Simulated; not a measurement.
## Calculated quadrupolar parameters for CsCdCl3

The cell is a structure deposited in the COD, its atoms then relaxed with PBE in this cell.

```
Cs Cd Cl
1.0
     7.41800    0.00000    0.00000
    -3.70900    6.42418    0.00000
     0.00000    0.00000   18.39000
Cs Cd Cl
6 6 18
Direct
  0.33333 0.66667 0.08596
  0.66667 0.33333 0.58596
  0.33333 0.66667 0.41404
  0.66667 0.33333 0.91404
  0.00000 0.00000 0.25000
  0.00000 0.00000 0.75000
  0.33333 0.66667 0.83881
  0.66667 0.33333 0.33881
  0.33333 0.66667 0.66119
  0.66667 0.33333 0.16119
  0.00000 0.00000 0.00000
  0.00000 0.00000 0.50000
  0.50367 0.00734 0.25000
  0.49633 0.50367 0.75000
  0.99266 0.49633 0.25000
  0.49633 0.99266 0.75000
  0.50367 0.49633 0.25000
  0.00734 0.50367 0.75000
  0.83422 0.66844 0.08200
  0.16578 0.83422 0.58200
  0.33156 0.16578 0.08200
  0.16578 0.33156 0.58200
  0.83422 0.16578 0.08200
  0.66844 0.83422 0.58200
  0.33156 0.16578 0.41800
  0.16578 0.83422 0.91800
  0.83422 0.66844 0.41800
  0.66844 0.83422 0.91800
  0.83422 0.16578 0.41800
  0.16578 0.33156 0.91800
```

Sites (sets of like atoms) are named by element and the number of their first atom in this list.

Method: Kohn–Sham DFT, PBE, plane waves and PAW, scalar-relativistic, 420 eV cutoff, Γ-centred 5×5×2 k-points, Fermi–Dirac smearing 0.02 eV.

C_Q = eQV_zz/h, which is 24.18 MHz for Q = 1 b and V_zz = 10²¹ V/m²; η = (V_xx − V_yy)/V_zz. Directions are in the Cartesian axes of the cell vectors above, for the atom listed; none is given where the gradient is under 0.02 or η is above 0.95.

**Question.** Which values are expected at the nuclei?

**Answer.** 

```csv
site,first atom,first shell,V_zz (10²¹ V/m²),η,"direction of V_zz (x, y, z)"
Cs1,1,12 Cl at 3.71–3.76 Å,0.78,0.00,0.00 0.00 1.00
Cs5,5,12 Cl at 3.71–3.75 Å,0.80,0.00,0.00 0.00 1.00
Cd7,7,6 Cl at 2.60–2.66 Å,-0.15,0.00,0.00 0.00 1.00
Cd11,11,6 Cl at 2.61 Å,<0.005,–,–
Cl13,13,"2 Cd at 2.66 Å, angle 76°",-7.67,0.32,1.00 0.00 0.00
Cl19,19,"2 Cd at 2.60–2.61 Å, angle 179°",13.95,0.01,0.00 0.83 -0.56
```

An axis of threefold or higher order runs through Cs1, Cs5 and Cd7, so V_zz lies along it and η is zero. At Cl13 V_zz stands upright on the plane of its two bonds (within 1°). At Cl19 V_zz points along the line of its two bonds (within 1°).

Without spin–orbit coupling (the program notes it for Cd and Cs) the gradients can shift by some per cent, and by up to a factor of two, as the program warns.

The relaxation (5 steps) took 4.4 min of wall time (4.4 min of CPU time) and 2.1 GiB at its peak, on 1 thread of Intel Xeon Platinum 8488C (Sapphire Rapids) (x86_64; 2 cores open to the job, memory cap 3.0 GiB, no GPU), a shared host with a load of 0.1 a core.
